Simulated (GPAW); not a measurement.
## BAs in GPAW: convergence with bands over the usual count

BAs:

```
As B
1.0
     3.39093    0.00000    0.00000
    -1.69547    2.93663    0.00000
     0.00000    0.00000    5.60955
As B
2 2
Direct
  0.66667 0.33333 0.50032
  0.33333 0.66667 0.00032
  0.66667 0.33333 0.87468
  0.33333 0.66667 0.37468
```

Measurements of this composition are mostly on another form, of space group No. 216.

| Quantity | Value |
| --- | --- |
| Program | GPAW 26.7.0 |
| Task | convergence study |
| Functional | PBE |
| Potentials or basis | GPAW PAW data sets (gpaw-data 1.2.1) |
| Cutoff | 800 eV |
| Basis | pw |
| k mesh | 7 × 7 × 4 |
| Occupations | fermi-dirac, width 0.05 eV |
| Spin | no spin polarisation |

These are the settings of the first run; the series varies bands over the usual count, with any setting tied to it.

Hardware: 1 thread of Arm Neoverse V1, on a shared host.

| bands over the usual count | energy less the tightest run, at zero smearing (meV/atom) | SCF cycles | CPU time (s) | peak memory (GiB) |
| --- | --- | --- | --- | --- |
| 0.72 | 0.00 | 11 | 24 | 0.18 |
| 0.8 | 0.00 | 11 | 26 | 0.19 |
| 0.9 | 0.00 | 10 | 28 | 0.19 |
| 1 | 0.00 | 10 | 29 | 0.19 |
| 1.3 | 0.00 | 10 | 38 | 0.2 |
| 1.7 | 0.00 | 10 | 47 | 0.21 |
| 2.5 | 0.00 | 10 | 74 | 0.23 |

Against the tightest run, the energy stays within 1 meV/atom from 0.72 on. The tightest run that finished is the yardstick and may itself not be fully converged.
